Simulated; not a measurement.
The system is NaMgF3.

```
Mg Na F
1.0
     3.95084    0.00000    0.00000
     0.00000    3.95084    0.00000
     0.00000    0.00000    3.95084
Mg Na F
1 1 3
Cartesian
  1.9754 1.9754 1.9754
  0.0000 0.0000 0.0000
  0.0000 1.9754 1.9754
  1.9754 0.0000 1.9754
  1.9754 1.9754 0.0000
```

The cell comes from a database or a generator and needn't be the stable form of this composition.

```yaml
Program: an electronic-structure code
Task: single point
Functional: PBEsol
Potentials_or_basis: built-in PAW
Cutoff: "420 eV (not typed: the program's choice for these potentials)"
k_mesh: 7 × 7 × 7
Occupations: fermi-dirac, width 0.05 eV
Spin: no spin polarisation
```

On this cell: pressure -2.3 GPa; largest force zero by symmetry; band gap on the k mesh 5.88 eV, indirect (least direct gap 6.29 eV).

The same run follows on a disturbed copy (atoms moved at random, drawn with an rms of 0.05 Å):

```
Mg Na F
1.0
     3.95084    0.00000    0.00000
     0.00000    3.95084    0.00000
     0.00000    0.00000    3.95084
Mg Na F
1 1 3
Direct
  0.48211 0.50057 0.51662
  0.00807 0.00638 0.99563
  0.99512 0.50027 0.50650
  0.50639 0.99841 0.49856
  0.50314 0.50818 0.99693
```

Task: What does the disturbed cell give?

Result: The energy moves by +11.5 meV/atom; pressure -1.9 GPa; largest force 1.002 eV/Å; band gap on the k mesh 5.86 eV, indirect (least direct gap 6.27 eV).

Forces on the atoms (eV/Å):
```
Mg   0.634 -0.019 -0.776
Na  -0.103 -0.025  0.046
F   -0.203 -0.050 -0.005
F   -0.176  0.178  0.034
F   -0.152 -0.084  0.700
```

Stress tensor (GPa, compression positive):
```
-1.98  0.03  0.10
 0.03 -2.37  0.01
 0.10  0.01 -1.43
```

Caveats: odd divisions of the mesh miss points on the zone boundary, where band edges often lie, so the gap on the mesh can be too wide; the PAW data sets come from PBE, with cores solved anew for the run's functional, which leaves a small shift of forces and pressure.

A k mesh can miss the band edges.

Run times: of two timed runs behind this (PBEsol single point; inputs of 5 atoms), the shorter needed 1.6 s of wall time and the longer 17 s, on one thread of Intel Xeon at 2.3 GHz. Launch command: `dft run input.yaml --threads 1 --pin off --max-ram 3584MiB --backend cpu --events-out ev --progress --plain --runs-dir out`. The hosts were shared, and the program was a development build.
